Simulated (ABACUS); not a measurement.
# SiRu (P1) in ABACUS: tuning ks solver

Aim: find the choice of ks solver that runs SiRu fastest, at RPBE. This setting moves, with any that are tied to it; all else stays.

All numbers are computed with ABACUS 3.10.1; they aren't measurements. Logs are shortened: lines on timing, memory, paths and dates and some standing lists are left out, and cuts for length are marked.

## 1. The cell of the first run

The typed cell holds 2 atoms: a = 2.916 Å, b = 2.916 Å, c = 2.916 Å, α = 90.00°, β = 90.00°, γ = 90.00°.

The cell comes from a database or a generator and needn't be the stable form of this composition.

The cell isn't the ideal one: atoms moved at random.

## 2. With ks solver dav

Contents of INPUT:

```
INPUT_PARAMETERS
suffix              SiRu
calculation         scf
basis_type          pw
pseudo_dir          ./
symmetry            1
dft_functional      GGA_X_RPBE+GGA_C_PBE
ecutwfc             84
pseudo_rcut         7
nspin               1
nbands              14
ks_solver           dav
smearing_method     mv
smearing_sigma      0.00734986
scf_thr             1e-08
scf_nmax            60
mixing_type         broyden
mixing_beta         0.7
cal_force           1
cal_stress          1
kpar                4
```

Contents of STRU:

```
ATOMIC_SPECIES
Ru 101.0700 Ru.upf
Si 28.0850 Si.upf

LATTICE_CONSTANT
1.8897261246

LATTICE_VECTORS
2.9161240700 0.0000000000 0.0000000000
0.0000000000 2.9161240700 0.0000000000
0.0000000000 0.0000000000 2.9161240700

ATOMIC_POSITIONS
Direct

Ru
0.0
1
-0.0104920000 0.0128730000 -0.0200670000 1 1 1

Si
0.0
1
0.5062990000 0.4743870000 0.4952950000 1 1 1
```

Contents of KPT:

```
K_POINTS
0
Gamma
6 6 6 0 0 0
```

Potentials or basis: PseudoDojo NC SR 0.4.1 PBE standard, plane waves.

Launch:

```sh
$ OMP_NUM_THREADS=1 mpirun -np 4 abacus > log
```

Run time: 11 s. Hardware: 4 MPI ranks of Intel Xeon Platinum 8488C (Sapphire Rapids), shared host; peak memory 0.32 GiB.

Results (log left out):

```yaml
Free_energy: -2867.4203 eV
Pressure: 10.0 GPa
Largest_force: 0.738 eV/Å
Band_gap_on_the_k_mesh: none (metal or under the smearing width)
```

## 3. With ks solver cg

INPUT: that of step 2 with these lines changed.

```diff
@@ -11,3 +11,3 @@
 nbands              14
-ks_solver           dav
+ks_solver           cg
 smearing_method     mv
```

STRU is that of step 2.

KPT is that of step 2.

Potentials or basis: PseudoDojo NC SR 0.4.1 PBE standard, plane waves.

Launch:

```sh
$ OMP_NUM_THREADS=1 mpirun -np 4 abacus > log
```

Wall time 21 s (4 MPI ranks of Intel Xeon Platinum 8488C (Sapphire Rapids), shared host); peak memory 0.32 GiB.

It converged, with:

* Free energy: -2867.4203 eV
* Pressure: 10.0 GPa
* Largest force: 0.737 eV/Å
* Band gap on the k mesh: none (metal or under the smearing width)

## 4. With ks solver dav_subspace

INPUT: that of step 3 with these lines changed.

```diff
@@ -11,3 +11,3 @@
 nbands              14
-ks_solver           cg
+ks_solver           dav_subspace
 smearing_method     mv
```

STRU is that of step 3.

KPT is that of step 3.

Launch:

```sh
$ OMP_NUM_THREADS=1 mpirun -np 4 abacus > log
```

Wall time 11 s (4 MPI ranks of Intel Xeon Platinum 8488C (Sapphire Rapids), shared host); peak memory 0.32 GiB.

The run converged. Its results:

- Free energy: -2867.4203 eV
- Pressure: 10.1 GPa
- Largest force: 0.737 eV/Å
- Band gap on the k mesh: none (metal or under the smearing width)

## 5. With ks solver bpcg

INPUT: that of step 4 with these lines changed.

```diff
@@ -11,3 +11,3 @@
 nbands              14
-ks_solver           dav_subspace
+ks_solver           bpcg
 smearing_method     mv
```

STRU is that of step 4.

KPT is that of step 4.

Potentials or basis: PseudoDojo NC SR 0.4.1 PBE standard, plane waves.

Launch:

```sh
$ OMP_NUM_THREADS=1 mpirun -np 4 abacus > log
```

running log:

```text
ABACUS v3.10.1

               Atomic-orbital Based Ab-initio Computation at UStc

 ------------------------------------------------------------------------------------

 READING GENERAL INFORMATION
                           global_out_dir = OUT.SiRu/
                           global_in_card = INPUT
                               pseudo_dir = ./
                              orbital_dir =
                                    DSIZE = 4
                                    GSIZE = 1

 READING UNITCELL INFORMATION
                                    ntype = 2
                  lattice constant (Bohr) = 1.88973
              lattice constant (Angstrom) = 1

 READING ATOM TYPE 1
                               atom label = Ru
                      L=0, number of zeta = 1
                      L=1, number of zeta = 1
                      L=2, number of zeta = 1
             number of atom for this type = 1

 READING ATOM TYPE 2
                               atom label = Si
                      L=0, number of zeta = 1
                      L=1, number of zeta = 1
                      L=2, number of zeta = 1
             number of atom for this type = 1

                        TOTAL ATOM NUMBER = 2
DIRECT COORDINATES
    atom                   x                   y                   z     mag                  vx                  vy                  vz
taud_Ru1            0.9895080000        0.0128730000        0.9799330000  0.0000        0.0000000000        0.0000000000        0.0000000000
taud_Si1            0.5062990000        0.4743870000        0.4952950000  0.0000        0.0000000000        0.0000000000        0.0000000000

                          Volume (Bohr^3) = 167.346
                             Volume (A^3) = 24.798

 Lattice vectors: (Cartesian coordinate: in unit of a_0)
             +2.91612                  +0                  +0
                   +0            +2.91612                  +0
                   +0                  +0            +2.91612
 Reciprocal vectors: (Cartesian coordinate: in unit of 2 pi/a_0)
            +0.342921                  -0                  +0
                   -0           +0.342921                  -0
                   +0                  -0           +0.342921
 The esolver type has been set to : ksdft_pw

                PAO radial cut off (Bohr) = 7

 Read in pseudopotential file is Ru.upf
                     pseudopotential type = NC
          exchange-correlation functional = PBE
                 nonlocal core correction = 1
                        valence electrons = 16
                                     lmax = 2
                           number of zeta = 4
                     number of projectors = 6
                           L of projector = 0
                           L of projector = 0
                           L of projector = 1
                           L of projector = 1
                           L of projector = 2
                           L of projector = 2
 XC functional updated to : GGA_X_RPBE+GGA_C_PBE
          exchange-correlation functional = GGA_X_RPBE+GGA_C_PBE
[... 191 lines left out ...]
     dq(describe PAO in reciprocal space) = 0.01
                                    max q = 1104

 number of pseudo atomic orbitals for Ru is 4
WARNING: norm of atomic wavefunction # 3 of atomic type Ru is 0.999767, renormalized
WARNING: norm of atomic wavefunction # 4 of atomic type Ru is 0.991548, renormalized

 number of pseudo atomic orbitals for Si is 2
WARNING: norm of atomic wavefunction # 1 of atomic type Si is 0.999875, renormalized
WARNING: norm of atomic wavefunction # 2 of atomic type Si is 0.996128, renormalized

 -------------------------------------------
 SELF-CONSISTENT
 -------------------------------------------
                                 init_chg = atomic

 PW ALGORITHM --------------- ION=   1  ELEC=   1--------------------------------

 Density error is 0.288662778737
                          Error Threshold = 0.01
----------------------------------------------------------
     Energy           Rydberg                 eV
----------------------------------------------------------
 E_KohnSham     -209.9752581750      -2856.8599502014
 E_Harris       -215.8459777106      -2936.7351872458
 E_Fermi        1.6029773520         21.8096257524
----------------------------------------------------------
[... 63 lines left out ...]
 Density error is 1.38535716205e-09
                          Error Threshold = 3.04063740266e-10
----------------------------------------------------------
     Energy           Rydberg                 eV
----------------------------------------------------------
 E_KohnSham     -210.7514267648      -2867.4202656316
 E_KS(sigma->0) -210.7513760045      -2867.4195750021
 E_Harris       -210.7515988100      -2867.4226064260
 E_band         -4.7576783042        -64.7315341880
 E_one_elec     -56.1178742313       -763.5228491935
 E_Hartree      41.5305715874        565.0524147856
 E_xc           -37.5887983918       -511.4218391021
 E_Ewald        -158.5752242085      -2157.5266108627
 E_entropy(-TS) -0.0001015206        -0.0013812588
 E_descf        0.0000000000         0.0000000000
 E_exx          0.0000000000         0.0000000000
 E_Fermi        1.4929202765         20.3122224196
----------------------------------------------------------

 charge density convergence is achieved
 final etot is -2867.4202656 eV
 EFERMI = 20.31222242 eV

 STATE ENERGY(eV) AND OCCUPATIONS    NSPIN == 1
 1/28 kpoint (Cartesian) = 0.0000 0.0000 0.0000 (2109 pws)
       1       -53.2517     0.00925926
       2       -23.1926     0.00925926
       3       -23.1826     0.00925926
       4       -23.1692     0.00925926
       5        6.58074     0.00925926
       6        14.5804     0.00925926
       7        14.5862     0.00925926
       8        18.7482     0.00925926
       9        18.8145     0.00925926
      10        18.8322     0.00925926
      11        22.4927        0.00000
      12        22.4949        0.00000
      13        22.5398        0.00000
      14        29.1306        0.00000
[... 66 lines left out ...]
       1       -53.2406      0.0185185
       2       -23.2508      0.0185185
       3       -23.2362      0.0185185
       4       -23.1723      0.0185185
       5        7.61306      0.0185185
       6        14.7394      0.0185185
       7        14.8096      0.0185185
       8        17.1183      0.0185185
       9        17.8273      0.0185185
      10        18.3682      0.0185185
      11        21.5655        0.00000
      12        22.6490        0.00000
      13        24.7971        0.00000
      14        28.1930        0.00000

[... levels at 22 further k points ...]

------------------------------------------------------------------------------------------
 TOTAL-FORCE (eV/Angstrom)
------------------------------------------------------------------------------------------
                       Ru1         0.2779592198        -0.6317450411         0.2546201339
                       Si1        -0.2779592198         0.6317450411        -0.2546201339
------------------------------------------------------------------------------------------

----------------------------------------------------------------
 TOTAL-STRESS (KBAR)
----------------------------------------------------------------
       101.6287550191       -16.1781617201         6.9076693452
       -16.1781617201        97.8401997941       -14.8680438544
         6.9076693452       -14.8680438544       101.8618480857
----------------------------------------------------------------
 TOTAL-PRESSURE: 100.443601 KBAR

 --------------------------------------------
 !FINAL_ETOT_IS -2867.4202656315569584 eV
 --------------------------------------------
```

stdout:

```text
ABACUS v3.10.1

               Atomic-orbital Based Ab-initio Computation at UStc

 dft_functional readin is: GGA_X_RPBE+GGA_C_PBE
 dft_functional in pseudopot file is: PBE
 Please make sure this is what you need
 dft_functional readin is: GGA_X_RPBE+GGA_C_PBE
[... 38 lines left out ...]
 BP7     -2.86742027e+03  -6.29921997e-08   1.3854e-09   2.18
----------------------------------------------------------------
 TOTAL-STRESS (KBAR)
----------------------------------------------------------------
       101.6287550191       -16.1781617201         6.9076693452
       -16.1781617201        97.8401997941       -14.8680438544
         6.9076693452       -14.8680438544       101.8618480857
----------------------------------------------------------------
 TOTAL-PRESSURE: 100.443601 KBAR
```

Wall time 27 s (4 MPI ranks of Intel Xeon Platinum 8488C (Sapphire Rapids), shared host); peak memory 0.32 GiB.

Results:

```yaml
Free_energy: -2867.4203 eV
Pressure: 10.0 GPa
Largest_force: 0.736 eV/Å
Band_gap_on_the_k_mesh: none (metal or under the smearing width)
```

## 6. Result

| ks solver | energy less the last converged row (meV/atom) | SCF cycles | wall time (s) |
| --- | --- | --- | --- |
| dav | 0.00 | 7 | 11 |
| cg | 0.00 | 11 | 21 |
| dav_subspace | 0.00 | 7 | 11 |
| bpcg | 0.00 | 7 | 27 |

Fastest here: dav_subspace (11 s), level within noise with dav; slowest of those that converged: bpcg (27 s). These are single runs, one after another on one machine, so differences under about a fifth mean little.

Caveats: the potentials were made for another functional, which shifts forces and pressure.
